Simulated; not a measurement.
The system is IrO2.

```
Ir O
1.0
     4.90337    0.00000    0.00000
     0.00000    4.90337    0.00000
     0.00000    0.00000    4.90337
Ir O
4 8
Direct
  0.00000 0.00000 0.00000
  0.00000 0.50000 0.50000
  0.50000 0.00000 0.50000
  0.50000 0.50000 0.00000
  0.34987 0.34987 0.34987
  0.65013 0.84987 0.15013
  0.15013 0.65013 0.84987
  0.84987 0.15013 0.65013
  0.65013 0.65013 0.65013
  0.34987 0.15013 0.84987
  0.84987 0.34987 0.15013
  0.15013 0.84987 0.34987
```

Measurements of this composition are mostly on another form, of space group No. 136.

```yaml
Program: an electronic-structure code
Task: relaxation of cell and atoms
Functional: BLYP
Potentials_or_basis: built-in PAW
Cutoff: "420 eV (not typed: the program's choice for these potentials)"
k_mesh: 6 × 6 × 6
Occupations: fermi-dirac, width 0.05 eV
Spin: no spin polarisation
```

At the start: volume 9.82 Å³/atom.

Question: Where does the relaxation end?

Answer: It ends after 7 steps and the volume is 10.33 Å³/atom (+5.1 %); space group Pa-3 (No. 205, to 0.05 Å).

Step by step:
```csv
step,energy change (eV),largest force (eV/Å),volume (Å³)
1,0.0000,0.0225,117.89
2,-0.2167,0.0381,123.72
3,-0.2182,0.0019,123.65
4,-0.2644,0.0018,123.65
5,-0.2634,0.0003,123.89
6,-0.2633,0.0000,123.92
7,-0.2644,0.0000,123.92
```

Final structure:
```
Ir O
1.0
     4.98557    0.00000    0.00000
     0.00000    4.98557    0.00000
     0.00000    0.00000    4.98557
Ir O
4 8
Direct
  0.00000 0.00000 0.00000
  0.00000 0.50000 0.50000
  0.50000 0.00000 0.50000
  0.50000 0.50000 0.00000
  0.34840 0.34840 0.34840
  0.65160 0.84840 0.15160
  0.15160 0.65160 0.84840
  0.84840 0.15160 0.65160
  0.65160 0.65160 0.65160
  0.34840 0.15160 0.84840
  0.84840 0.34840 0.15160
  0.15160 0.84840 0.34840
```

Caveat: the plane-wave basis is chosen anew once the cell has moved, so the energies of steps on either side of that aren't comparable; the pressure holds a Pulay correction of +1.0 GPa for the finite cutoff; the PAW data sets come from PBE, with cores solved anew for the run's functional, which leaves a small shift of forces and pressure.

Time and hardware: a run of the BLYP cell relaxation behind this (12 atoms in its input) needed 26 s of wall time on 4 threads of Arm Neoverse V1, with a peak memory of 0.59 GiB. The command was `dft run input.yaml --threads 4 --pin off --max-ram 11264MiB --backend cpu --events-out ev --progress --plain --runs-dir out`. The host was shared, and the program was a development build.
